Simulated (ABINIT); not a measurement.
The system is CaS (Oldhamite).

```xyz
2
Lattice="0.0000 2.8430 2.8430 2.8430 0.0000 2.8430 2.8430 2.8430 0.0000" Properties=species:S:1:pos:R:3 pbc="T T T"
Ca    0.0000    0.0000    0.0000
S     2.8430    2.8430    2.8430
```

Base run:

| Item | Value |
| --- | --- |
| Program | ABINIT 10.8.3 (patched build) |
| Functional | PBEsol |
| Potentials or basis | PseudoDojo NC SR PBEsol v0.4.1 standard |
| Cutoff | 925 eV |
| k mesh | 8 × 8 × 8 |
| Occupations | fermi-dirac, width 0.05 eV |
| Spin | no spin polarisation |

Its results: band gap on the k mesh 2.23 eV, indirect (least direct gap 3.05 eV); pressure -1.7 GPa.

Problem. The run is repeated on the same cell with these changes: functional from PBEsol to LDA; potentials or basis from PseudoDojo NC SR PBEsol v0.4.1 standard to JTH PAW LDA v2.0; cutoff from 925 eV to 544 eV. What comes out?

Solution. Band gap on the k mesh 2.14 eV, indirect (least direct gap 2.97 eV); pressure -3.9 GPa.

Wall times with 2 atoms in the input: PBEsol single point, 6.5 s; LDA band structure, 7.3 s. They ran on 4 MPI ranks of Intel Xeon 6975P-C (Granite Rapids). Each time covers all that its run computed. The hosts were shared, so the times are rough.
